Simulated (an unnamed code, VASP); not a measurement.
# One calculation of MgSb, two programs

INCAR

```
SYSTEM = MgSb
ALGO = Normal ; EDIFF = 1E-7
ENCUT = 520 ; GGA = PE
ISIF = 2 ; ISMEAR = -1
LASPH = .True. ; LCHARG = .True.
LELF = .True. ; LREAL = .False.
LVHAR = .True. ; LWAVE = .False.
NBANDS = 10 ; NELM = 60
PREC = Accurate ; SIGMA = 0.05
```

File KPOINTS:

```
k-points
0
Gamma
  8 8 8
  0 0 0
```

POSCAR

```
MgSb
1.0
    0.0000000000      2.9758760000      2.9758760000
    2.9758760000      0.0000000000      2.9758760000
    2.9758760000      2.9758760000      0.0000000000
Sb Mg
1 1
Direct
    0.5000000000      0.5000000000      0.5000000000
    0.0000000000      0.0000000000      0.0000000000
```

File input.yaml:

```yaml
crystal:
  lattice:
    - [0.0, 2.975876, 2.975876]
    - [2.975876, 0.0, 2.975876]
    - [2.975876, 2.975876, 0.0]
  atoms:
    - { symbol: Sb, position: [0.5, 0.5, 0.5] }
    - { symbol: Mg, position: [0.0, 0.0, 0.0] }
hamiltonian:
  xc: pbe
  pseudopotentials: { kind: paw }
kpoints:
  mp_grid: { grid: [8, 8, 8] }
scf:
  occupations: { method: fermi_dirac, width: 0.05 }
output:
  forces: true
  stress: true
  eigenvalues: true
  write_density: true
  write_potential: true
  elf: true
  volumetric_format: npy
```

The cell comes from a database or a generator and needn't be the stable form of this composition.

Alike in both runs: task single point; functional PBE; k mesh 8 × 8 × 8; occupations fermi-dirac, width 0.05 eV; no spin polarisation.

|  | VASP | unnamed code |
| --- | --- | --- |
| version | VASP 6.6.1 | unnamed code |
| potentials or method | VASP PAW PBE potentials, release 64 (Sb, Mg) | unnamed-code PAW |
| plane-wave cutoff (eV) | 520 | 420 |
| valence electrons in the cell | 7 | 25 |

```csv
,VASP,unnamed code,unnamed code less VASP
gap on the k mesh at the Fermi level (eV),none,none,-
pressure (GPa),-0.1,-0.1,+0.01
```

A gap of «none» marks a metal or a gap that the smearing closes. With one functional, cell and mesh, what is left measures potentials, basis and numerics. The two sets of potentials don't hold the same shells in valence.

Spin-orbit coupling is left out, which matters for the levels of Sb.

Run times:

- unnamed code: 1.2 s of wall time on 2 threads of an Arm Neoverse V1, started by `dft run input.yaml --threads 2 --pin off --max-ram 5120MiB --backend cpu --events-out ev --progress --plain --runs-dir out`.

Each time is that of a single run on a host shared with other jobs, which can slow it. A run may also have computed things that aren't shown. The unnamed code was a development build. These times show the scale of the cost.
